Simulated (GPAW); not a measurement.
An input for GPAW 26.7.0 (NbC (Niobocarbide)):

Contents of run.py:

```python
from ase.dft.bandgap import bandgap
from ase.io import write
from ase.spacegroup import crystal
from ase.units import GPa
from gpaw import GPAW, PW, setup_paths

setup_paths.insert(0, '.')

# Nb 4a
# C 4b
atoms = crystal(['Nb', 'C'],
                basis=[[0.0, 0.0, 0.0],
                       [0.5, 0.0, 0.0]],
                spacegroup=225, setting=1,  # Fm-3m
                cellpar=[4.4691, 4.4691, 4.4691, 90.0, 90.0, 90.0],
                primitive_cell=True)

calc = GPAW(mode=PW(30),
            xc='GGA_X_PW91+GGA_C_PW91',
            kpts={'size': (5, 5, 5), 'gamma': True},
            occupations={'name': 'fermi-dirac', 'width': 0.05},
            nbands=19,
            convergence={'density': 1e-05, 'forces': 0.0001},
            maxiter=100,
            txt='gpaw.txt')
atoms.calc = calc
energy = atoms.get_potential_energy()
forces = atoms.get_forces()
stress = atoms.get_stress()
calc.write('gs.gpw')
write('result.traj', atoms)
print(f'Energy: {energy:.6f} eV')
print('Forces (eV/A):')
print(forces.round(4))
print('Stress (GPa):', (stress / GPa).round(3))
print('Fermi level:', round(calc.get_fermi_level(), 4), 'eV')
print(f'Gap: {bandgap(calc)[0]:.4f} eV, direct: {bandgap(calc, direct=True)[0]:.4f} eV')
```

Potentials or basis: PAW data sets generated in the run's folder for this functional, pw.

Run with:

```console
$ gpaw-setup -f GGA_X_PW91+GGA_C_PW91 C Nb
$ OMP_NUM_THREADS=1 python run.py
```

Q: Does this run start?

A: The run stopped without a result. It printed:

gpaw.txt:

```text
__  _  _
 | _ |_)|_||  |
 |__||  | ||/\| - 26.7.0

Input parameters:
  mode=PW(ecut=30.0),
  convergence={'density': 1e-05, 'forces': 0.0001},
  kpts=MonkhorstPack(size=(5, 5, 5), gamma=True),
  maxiter=100,
  nbands=19,
[... 188 lines left out ...]
poisson solver:
  ecut: 240.0  # eV

xc functional:
  name: GGA_X_PW91+GGA_C_PW91 with 2 nearest neighbor stencil

convergence criteria:
- Maximum integral of absolute [dens]ity change: 1e-05 electrons / valence electron
- Maximum change in the atomic [forces] across last 2 cycles: 0.0001 eV/Ang OR
Maximum error relative to the maximum force is below inf
- Maximum [total energy] change in last 3 cyles: 0.0005 eV / valence electron
- Maximum integral of absolute [eigenst]ate change: 4e-08 eV^2 / valence electron
maximum number of iterations: 100
```

On the terminal:

```text
Traceback (most recent call last):
  File "run.py", line 27, in <module>
  File "ase/atoms.py", line 1971, in get_potential_energy
  File "new/ase_interface.py", line 292, in get_potential_energy
  File "new/ase_interface.py", line 215, in calculate_property
  File "new/ase_interface.py", line 177, in iconverge
  File "new/calculation.py", line 252, in iconverge
  File "new/scf.py", line 83, in iterate
  File "pwfd/eigensolver.py", line 152, in iterate
  File "new/ibzwfs.py", line 194, in orthonormalize
  File "pwfd/wave_functions.py", line 237, in orthonormalize
  File "core/matrix.py", line 404, in invcholesky
  File "linalg/_decomp_cholesky.py", line 120, in cholesky
  File "linalg/_decomp_cholesky.py", line 53, in _cholesky
  File "linalg/_decomp_cholesky.py", line 23, in _check_format_errors_warnings
```

The PW91 single point behind this (2 atoms in its input) lasted 4.2 s of wall time on one thread of Arm Neoverse V1. The host was shared with other jobs, which can slow a run.
